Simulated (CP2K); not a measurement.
A run of CP2K 2026.2 is set up as follows.

File mnpd_scf.inp:

```
&GLOBAL
  PROJECT mnpd_scf
  RUN_TYPE ENERGY_FORCE
  PRINT_LEVEL LOW
&END GLOBAL
&FORCE_EVAL
  METHOD QS
  STRESS_TENSOR ANALYTICAL
  &DFT
    BASIS_SET_FILE_NAME BASIS_MOLOPT_UCL
    POTENTIAL_FILE_NAME GTH_POTENTIALS
    UKS T
    MULTIPLICITY 6
    &MGRID
      CUTOFF 500
      REL_CUTOFF 60
      NGRIDS 5
    &END MGRID
    &QS
      METHOD GPW
      EPS_DEFAULT 1.0E-10
    &END QS
    &KPOINTS
      SCHEME MONKHORST-PACK 9 9 8
      GAMMA_CENTERED T
      SYMMETRY T
      SYMMETRY_BACKEND SPGLIB
    &END KPOINTS
    &SCF
      SCF_GUESS ATOMIC
      EPS_SCF 1.0E-6
      MAX_SCF 150
      ADDED_MOS 16 21
      CHOLESKY OFF
      EPS_EIGVAL 1.0E-7
      &DIAGONALIZATION ON
        ALGORITHM STANDARD
      &END DIAGONALIZATION
      &MIXING ON
        METHOD PULAY_MIXING
        ALPHA 0.4
        BETA 1.5
        NBUFFER 6
      &END MIXING
      &SMEAR ON
        METHOD GAUSSIAN
        SIGMA [eV] 0.05
      &END SMEAR
    &END SCF
    &XC
      &XC_FUNCTIONAL PBE
      &END XC_FUNCTIONAL
    &END XC
    &PRINT
      &KPOINTS ON
      &END KPOINTS
      &MULLIKEN ON
      &END MULLIKEN
      &MO ON
        ENERGIES T
        OCCUPATION_NUMBERS T
        &EACH
          QS_SCF 0
        &END EACH
        ADD_LAST NUMERIC
      &END MO
      &LOWDIN ON
      &END LOWDIN
      &HIRSHFELD ON
        SHAPE_FUNCTION DENSITY
      &END HIRSHFELD
      &E_DENSITY_CUBE ON
        STRIDE 2
      &END E_DENSITY_CUBE
      &V_HARTREE_CUBE ON
        STRIDE 2
      &END V_HARTREE_CUBE
      &ELF_CUBE ON
        STRIDE 2
      &END ELF_CUBE
    &END PRINT
  &END DFT
  &SUBSYS
    &CELL
      A 2.8770000000 0.0000000000 0.0000000000
      B 0.0000000000 2.8770000000 0.0000000000
      C 0.0000000000 0.0000000000 3.5850000000
      PERIODIC XYZ
    &END CELL
    &COORD
      SCALED
      Pd  0.5000000000 0.5000000000 0.5000000000
      Mn  0.0000000000 0.0000000000 0.0000000000
    &END COORD
    &KIND Pd
      BASIS_SET TZVP-MOLOPT-SR-GTH-q18
      POTENTIAL GTH-PBE-q18
    &END KIND
    &KIND Mn
      BASIS_SET TZVP-MOLOPT-SR-GTH-q15
      POTENTIAL GTH-PBE-q15
      MAGNETIZATION 4.0
    &END KIND
    &PRINT
      &ATOMIC_COORDINATES ON
      &END ATOMIC_COORDINATES
      &CELL ON
      &END CELL
    &END PRINT
  &END SUBSYS
  &PRINT
    &FORCES ON
    &END FORCES
    &STRESS_TENSOR ON
    &END STRESS_TENSOR
  &END PRINT
&END FORCE_EVAL
```

Potentials or basis: GTH_POTENTIALS Pd GTH-PBE-q18, Mn GTH-PBE-q15; TZVP-MOLOPT-SR-GTH basis.

Launch:

```sh
$ OMP_NUM_THREADS=1 cp2k.psmp -i mnpd_scf.inp -o mnpd_scf.out
```

(1) What does it give for the Hirshfeld charges?

(2) Estimate the pressure.

## Answers

(1) Pd +0.21; Mn -0.21 e.

(2) 4.4 GPa.

Caveat: the basis of atomic orbitals isn't converged, which shifts pressures, moduli and gaps.

The PBE single point behind this (2 atoms in its input) needed 3.3 min of wall time on one thread of Arm Neoverse N1. The host was shared with other jobs.
